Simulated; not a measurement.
# A run on MnPt$_{3}$ that went wrong

The input below was meant for crystalline MnPt$_{3}$, with PBE, plane waves and PAW.

```yaml
crystal:
  lattice:
    - [3.897, 0.0, 0.0]
    - [0.0, 3.897, 0.0]
    - [0.0, 0.0, 3.897]
  atoms:
    - { symbol: Mn, position: [-0.0150546957, 0.0528981867, 0.0023347945], spin: 4.13 }
    - { symbol: Pt, position: [0.004063909, 0.5455110522, 0.4623060051], spin: 0.17 }
    - { symbol: Pt, position: [0.4705727908, -0.0316193463, 0.4891202789], spin: 0.17 }
    - { symbol: Pt, position: [0.5821731839, 0.5389848489, -0.010682885], spin: 0.17 }
basis:
  ecutwfc: 420
kpoints:
  mp_grid: { grid: [6, 6, 6] }
hamiltonian:
  xc: pbe
scf:
  occupations: { method: gaussian, width: 0.1 }
output:
  forces: true
  stress: true
  eigenvalues: true
  populations: true
magnetization:
  spin_polarized: true
relax:
  adjacent_minimum: "off"
  f_tol: 0.005
  max_steps: 2
  cell: { stress_tol: 0.05 }
```

Command:

```bash
dft run input.yaml --threads 1 --pin off --max-ram 2560MiB --backend cpu --events-out ev --progress --plain --runs-dir out
```

Output, shortened (HF is the Harris–Foulkes energy, dr2 the density residual in eV):

```text
SCF iter   2: HF=-41468.785205 eV  Δρ=4.80e-2 (↑4.19e-2 ↓4.80e-2) dr2=7.81e0  dr2_m=1.70e-2  M=4.120 μB ∫|m|=4.239 μB
SCF iter   3: HF=-41467.880960 eV  Δρ=1.43e-2 (↑1.16e-2 ↓1.43e-2) dr2=7.84e-1  dr2_m=7.88e-3  M=4.028 μB ∫|m|=4.212 μB
SCF iter   4: HF=-41467.663760 eV  Δρ=1.20e-2 (↑1.20e-2 ↓7.67e-3) dr2=1.34e-1  dr2_m=5.05e-3  M=3.972 μB ∫|m|=4.180 μB
   ...
SCF 1 converged in 13 iterations: F = -41467.794907 eV  dr2 = 1.40e-8
relax step   1: F+E_penalty+E_count = -41467.79490703 eV  Δ(F+E_penalty+E_count) = +0.000e0 eV  max|allowed force component| = 4.543e0 eV/Å  Δτ_max = 0.0000 Å  P = +20.329 GPa  Ω = 59.182 Å³  (13 SCF iters, dr2 threshold 1.00e-7 eV, accepted)
Crystal: 4 atoms, lattice volume = 61.454 Å³
Basis set: ecut = 420 eV, 1213 PW (Γ), exchange–correlation on 54×54×54 points (8 copies of the dense FFT grid, shifted against one another)
Initial density: handed on by an earlier stage of this run
Starting moments: Σ|m| = 4.64 μB on 4 of 4 sites; this step starts from the density that it was given
spin=Collinear: Kerker preconditioning applied to the charge; magnetization (m = ρ↑ − ρ↓) channel mixes plain (no charge-response kernel on spin).
SCF iter  11: HF=-41469.041249 eV  Δρ=2.86e-7 (↑2.77e-7 ↓2.86e-7) dr2=1.57e-10  dr2_m=6.21e-12  M=4.175 μB ∫|m|=4.416 μB
SCF iter  12: HF=-41469.041249 eV  Δρ=1.60e-7 (↑1.60e-7 ↓9.32e-8) dr2=3.58e-11  dr2_m=1.42e-12  M=4.175 μB ∫|m|=4.416 μB
SCF iter  13: F=-41469.041249 eV  HF=-41469.041249 eV  Δρ=3.38e-8 (↑3.32e-8 ↓3.38e-8) dr2=3.43e-12  dr2_m=2.28e-14  M=4.175 μB ∫|m|=4.416 μB
SCF 2 converged in 13 iterations: F = -41469.041249 eV  dr2 = 3.43e-12
relax step   2: F+E_penalty+E_count = -41469.04124870 eV  Δ(F+E_penalty+E_count) = -1.246e0 eV  max|allowed force component| = 1.447e0 eV/Å  Δτ_max = 0.1949 Å  P = -0.640 GPa  Ω = 61.454 Å³  energy of the carried Pulay correction = -1.201e-3 eV  (13 SCF iters, accepted)
Step failed. What follows is not a result of the run: it is the report of the last solve that finished, which converged after 13 SCF iterations.
Magnetization: 4.1752 μB (36.5876 up, 32.4124 down)
Absolute magnetization: 4.4186 μB (∫|ρ↑−ρ↓|, with the PAW one-centre terms)
Per-site moments (μB) at R_I (Å): [(3.7159, 1.0652), (0.1295, 1.1047), (0.1178, 1.1083), (0.1375, 1.0652)]
Free energy (F): -41469.041249 eV
E sigma→0 (E₀):  -41469.029350 eV
Entropy (-TS):   -0.023797 eV (-5.949 meV/atom)
Fermi energy:    20.516289 eV
--- Forces (eV/Å), atoms counted from 1 ---
  atom   1  Mn     0.64077647    -0.48138195    -0.31545022
  atom   2  Pt     0.11320795    -0.04044443     0.40223752
  atom   3  Pt     0.69277969     0.45883400    -0.08867208
  atom   4  Pt    -1.44676469     0.06299232     0.00188501
--- Stress (GPa, compression-positive) ---
       -0.308628      -0.529417       0.336214
       -0.529417       0.046932       0.140609
        0.336214       0.140609      -1.907325
  P = ⅓ Tr σ = -0.7230 GPa (-7.230 kbar)
```

Task: What is the cause?
A. Plain mixing at a large step in a long cell
B. A smearing that washes the moments out
C. An atom listed twice
D. A relaxation cut at too few steps
E. A Hubbard U on a shell that the atom lacks

Result: D. Forces or stress still stood over their tolerances at the last step allowed. The cure is more steps.

The change to the input:

```diff
 relax:
-  max_steps: 2
+  max_steps: 100
```

With the mended input the run converges and gives a pressure of -0.01 GPa, no gap.

The mended run took 8.8 min on 1 thread of Arm Neoverse V1, on a shared host, peak memory 0.66 GiB.